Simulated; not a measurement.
## A series in volume scale on NiH

All results are calculated. Periodic Kohn-Sham DFT of a crystal at fixed atoms, scaled to volume_scale times the given cell; pressure positive in compression, energy less spherical unpolarised free atoms, largest_vzz the field gradient of largest size among the nuclei.

The cell before it is scaled or strained (space group Fm-3m, No. 225):
```
cell vectors (Å)
   0.0000     1.8387     1.8387
   1.8387     0.0000     1.8387
   1.8387     1.8387     0.0000
atoms (fractions of the cell vectors)
Ni  0.00000  0.00000  0.00000
H   0.50000  0.50000  0.50000
```

Settings of every row: method frozen-core PAW; functional LDA; relativity scalar; k mesh 15x15x15; filling fermi-dirac; smearing width 0.05 eV; wave cutoff 420 eV; paw set soft_2.

Atom start moment: 0 on all atoms.

Limits: PAW files made with PBE; the cell comes from a prototype or a list of computed structures and needn't be the stable phase.

| row | volume scale | V (Å³/atom) | pressure (GPa) |
| --- | --- | --- | --- |
| 1 | 0.9405 | 5.846 | 6.932 |
| 2 | 0.98 | 6.092 | -3.317 |
| 3 | 1 | 6.216 | -7.691 |
| 4 | 1.02 | 6.341 | ? |
| 5 | 1.06 | 6.589 | -18.196 |

Question: what pressure should row 4 give?

Worked fit of pressure. Take u = (V_r/V)^(2/3) − 1 with V_r = 6.154 Å³ an atom, which is twice the finite (Eulerian) strain; such expansions in the strain, on which the Birch-Murnaghan equation of state is built, carry the rest volume and the bulk modulus. The shown rows have u = 0.03482, 0.00677, -0.00666, -0.04451. Least squares give pressure = −5.5645 + 325.915 × u + 946.57 × u² GPa; a straight line predicts inner rows, each left out in turn, worse (root mean square 0.97 against 0.0046 GPa). The rows lie off it by 0.000, -0.002, 0.002, 0.000. The pressure vanishes at u = 0.0163, or V = 6.007 Å³ an atom, and there the bulk modulus at fixed shape and fractions is B = −V dP/dV = (2/3)(1 + u) dP/du = 242 GPa. The withheld row has u = -0.01976, so the fit gives −5.5645 + 325.915 × (-0.01976) + 946.57 × (-0.01976)² = -11.635 GPa.

The calculation gave -11.598 GPa. The fit lies 0.037 GPa (0.15 % of the column's range) below it; its largest miss of a shown row is 0.002 GPa.

Time and hardware: 5 timed runs behind this (inputs of 2 atoms) needed 3.5 to 23 s of wall time each (median 3.5 s), on one thread (processor not recorded). The program was a development build.
